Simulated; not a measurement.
# A run on CO2

```yaml
crystal:
  Lattice: [[5.069311, 0.0, 0.0], [0.0, 5.069311, 0.0], [0.0, 0.0, 7.232025]]
  atoms:
    - { symbol: C, position: [0.988792, 0.011208, 0.75] }
    - { symbol: C, position: [0.011208, 0.988792, 0.25] }
    - { symbol: C, position: [0.511208, 0.511208, 0.5] }
    - { symbol: C, position: [0.488792, 0.488792, 0.0] }
    - { symbol: O, position: [0.674986, 0.347607, 0.492671] }
    - { symbol: O, position: [0.325014, 0.652393, 0.992671] }
    - { symbol: O, position: [0.847607, 0.825014, 0.242671] }
    - { symbol: O, position: [0.152393, 0.174986, 0.742671] }
    - { symbol: O, position: [0.652393, 0.325014, 0.007329] }
    - { symbol: O, position: [0.347607, 0.674986, 0.507329] }
    - { symbol: O, position: [0.825014, 0.847607, 0.757329] }
    - { symbol: O, position: [0.174986, 0.152393, 0.257329] }
kpoints:
  mp_grid: { grid: [5, 5, 4] }
scf:
  occupations: { method: fermi_dirac, width: 0.02 }
  max_iter: 100
hamiltonian:
  xc: pbe
  pseudopotentials: { kind: paw }
output:
  forces: true
  stress: true
  populations: true
  efg: { quadrupole_moments_barn: { O: -0.02558 }, contact_densities: true }
```

```sh
dft run input.yaml --threads 1 --pin off --max-ram 2560MiB --backend cpu --events-out ev --progress --plain --runs-dir out
```

**Question.** Does this calculation finish, and if not, why?

**Answer.** The input was rejected before any iteration. The input holds a misspelt key. The program says:

```
Error: YAML parse error: error: line 2 column 3: unknown field `Lattice`, expected one of checkpoint, saddle_side, structure_sha256, lattice, periodic, space_group, setting, atoms, reduce_to_primitive, conventional_axes, supercell, defects, symmetry, host
 --> <input>:2:3
  |
1 | crystal:
2 |   Lattice: [[5.069311, 0.0, 0.0], [0.0, 5.069311, 0.0], [0.0, 0.0, …
  |   ^ unknown field `Lattice`, expected one of checkpoint, saddle_side, structure_sha256, lattice, periodic, space_group, setting, atoms, reduce_to_primitive, conventional_axes, supercell, defects, symmetry, host
3 |   atoms:
4 |     - { symbol: C, position: [0.988792, 0.011208, 0.75] }
  |
```

Against a sound input the change was `crystal.lattice`: lattice → Lattice; `scf.max_iter`: not typed → 100.

With the sound settings the run converges and gives V_zz (10²¹ V/m²) C -2.86 (η 0.04), O 7.49 (η 0.08). The largest force is 0.6 eV/Å, so the atoms aren't at the calculated equilibrium and relaxing them would move these values.
